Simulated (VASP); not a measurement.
CaF2, 3 atoms in the cell. The structure is tetragonal, space group P4/mmm (No. 123). The conventional cell has a = 3.750 Å, b = 3.750 Å, c = 3.023 Å, α = 90.00°, β = 90.00°, γ = 90.00°. Ca (site symmetry 4/mmm) has 8 F at 2.41 Å as nearest neighbours. F (site symmetry mmm) has 4 Ca at 2.41 Å and 4 F at 2.65 Å as nearest neighbours. The cell comes from a database or a generator and needn't be the stable form of this composition.

| Quantity | Value |
| --- | --- |
| Program | VASP 6.6.1 |
| Task | relaxation of cell and atoms |
| Functional | SCAN |
| Dispersion | MBD-FI |
| Potentials or basis | VASP PAW PBE potentials, release 64 (Ca_sv, F) |
| Cutoff | 600 eV |
| k mesh | 7 × 7 × 9 |
| Occupations | fermi-dirac, width 0.05 eV |
| Spin | no spin polarisation |
| Further INCAR settings | ALGO = Normal; EDIFF = 1e-06; IBRION = 2; EDIFFG = -0.02; NSW = 40; ISIF = 3 |

Potentials or basis: VASP PAW PBE potentials, release 64 (Ca_sv, F).

Run with:

```sh
$ cat potpaw_PBE.64/Ca_sv/POTCAR potpaw_PBE.64/F/POTCAR > POTCAR
$ mpirun -np 1 vasp_std > vasp.out
```

Hardware: 1 thread of Intel(R) Xeon(R) Platinum 8488C (Sapphire Rapids), on a shared host.

Q: How long does it take, and how much memory?

A: It took 8 min on 1 thread of Intel(R) Xeon(R) Platinum 8488C (Sapphire Rapids), with other jobs on the host, peak memory 0.2 GiB. Counts: scf iterations 62, k points 50, ion steps 5.
